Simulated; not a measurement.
**CrCuSe2: the effect of functional**

CrCuSe2:

```
CELL_PARAMETERS angstrom
1.82566 1.05405 6.41333
-1.82566 1.05405 6.41333
0.00000 -2.10810 6.41333
ATOMIC_POSITIONS crystal
Se 0.26100 0.26100 0.26100
Se 0.73900 0.73900 0.73900
Cu 0.85600 0.85600 0.85600
Cr 0.00000 0.00000 0.00000
```

The cell isn't the ideal one: volume scaled by 0.98.

Alike in all runs:

```yaml
Program: an electronic-structure code
Task: single point
Potentials_or_basis: built-in PAW
k_mesh: 9 × 9 × 9
Occupations: fermi-dirac, width 0.05 eV
Spin: collinear spin, ferromagnetic start
Starting_moments: "[0.0, 0.0, 0.6, 3.0] μB"
```

Q: One run gave: gap on the mesh 0.10 eV; pressure -1.0 GPa; moment 3.00 μB; largest force 0.80 eV/Å. Which functional did it use?
A. r2SCAN
B. LDA
C. PBEsol

A: C.

```tsv
functional	cutoff	gap on the mesh (eV)	pressure (GPa)	moment (μB)	largest force (eV/Å)
LDA	420 eV (not typed: the program's choice for these potentials)	none	-4.4	2.98	0.81
PBEsol	420 eV (not typed: the program's choice for these potentials)	0.10	-1.0	3.00	0.80
r2SCAN	500 eV (not typed: the program's choice for these potentials)	0.27	2.8	3.00	0.95
```

Caveats: only a ferromagnetic start was run, and an antiferromagnetic order may lie lower in energy; the PAW data sets come from PBE, with cores solved anew for the run's functional, which leaves a small shift of forces and pressure; odd divisions of the mesh miss points on the zone boundary, where band edges often lie, so the gap on the mesh can be too wide (some runs); the magnetic or orbital state may not be the lowest (some runs).

A k mesh can miss the band edges.

A gap of «none» marks a metal or a gap under the smearing width.

Wall-clock times with 4 atoms in the input: LDA single point, 43 s; PBEsol single point, 70 s; r2SCAN single point, 2.4 min. They ran on 2 threads of AMD EPYC 7R43 (Zen 3). Launch command: `dft run input.yaml --threads 2 --pin off --max-ram 5632MiB --backend cpu --events-out ev --progress --plain --runs-dir out`. Each time covers all that its run computed. The hosts were shared, so the times are rough. The program was a development build.
